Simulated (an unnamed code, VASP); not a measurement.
# Sr3SnO in VASP and in the unnamed code

Contents of INCAR:

```
SYSTEM = Sr3SnO
PREC = Accurate
ENCUT = 680
EDIFF = 1E-6
ISMEAR = -1
SIGMA = 0.05
LREAL = .FALSE.
LASPH = .TRUE.
NELM = 100
ALGO = Normal
ISIF = 3
LWAVE = .FALSE.
LCHARG = .FALSE.
GGA = PE
IBRION = 2
NSW = 60
EDIFFG = -0.01
```

The input KPOINTS:

```
Automatic mesh
0
G
  5 5 5
  0 0 0
```

The input POSCAR:

```
Sr3SnO
1.0
    5.1200000000      0.0000000000      0.0000000000
    0.0000000000      5.1200000000      0.0000000000
    0.0000000000      0.0000000000      5.1200000000
Sn Sr O
1 3 1
Direct
    0.0000000000      0.0000000000      0.0000000000
    0.5000000000      0.5000000000      0.0000000000
    0.5000000000      0.0000000000      0.5000000000
    0.0000000000      0.5000000000      0.5000000000
    0.5000000000      0.5000000000      0.5000000000
```

File input.yaml:

```yaml
crystal:
  lattice:
    - [5.12, 0.0, 0.0]
    - [0.0, 5.12, 0.0]
    - [0.0, 0.0, 5.12]
  atoms:
    - { symbol: Sn, position: [0.0, 0.0, 0.0] }
    - { symbol: Sr, position: [0.5, 0.5, 0.0] }
    - { symbol: Sr, position: [0.5, 0.0, 0.5] }
    - { symbol: Sr, position: [0.0, 0.5, 0.5] }
    - { symbol: O, position: [0.5, 0.5, 0.5] }
hamiltonian:
  xc: pbe
  pseudopotentials: { kind: paw }
kpoints:
  mp_grid: { grid: [5, 5, 5] }
scf:
  occupations: { method: fermi_dirac, width: 0.05 }
output:
  forces: true
  stress: true
relax:
  f_tol: 0.01
  max_steps: 40
  cell: { stress_tol: 0.05 }
```

Alike in both runs: task relaxation of cell and atoms; functional PBE; k mesh 5 × 5 × 5; occupations fermi-dirac, width 0.05 eV; no spin polarisation.

|  | VASP | unnamed code |
| --- | --- | --- |
| version | VASP 6.6.1 | unnamed code |
| potentials or method | VASP PAW PBE potentials, release 64 (Sn_d_GW, Sr_sv_GW, O_GW) | unnamed-code PAW |
| plane-wave cutoff (eV) | 680 | 420 |
| valence electrons in the cell | 50 | 50 |

VASP gave:

- relaxed volume (Å³/atom): 27.67
- relaxed cell length with the largest relative difference (Å): 5.172
- energy change over the relaxation (meV/atom): -4

Q: What did the unnamed code give for the same quantities?

A: Relaxed volume (Å³/atom): 27.68; relaxed cell length with the largest relative difference (Å): 5.173; energy change over the relaxation (meV/atom): -4.

Caveats: the plane-wave basis is chosen anew once the cell has moved, so the energies of steps on either side of that aren't comparable (unnamed code). PBE usually gives volumes a little too large and moduli too small. Zero-point motion and thermal expansion aren't in these numbers.

Cost of the runs:

- unnamed code: 11 s of wall time on 2 threads of an Intel Xeon at 2.5 GHz (Skylake/Cascade Lake), started by `dft run input.yaml --threads 2 --pin off --max-ram 5632MiB --backend cpu --events-out ev --progress --plain --runs-dir out`.

Each run was timed once on a host shared with other jobs, which can slow it. The unnamed code's time covers its whole relaxation, of 4 steps. The unnamed code was a development build.
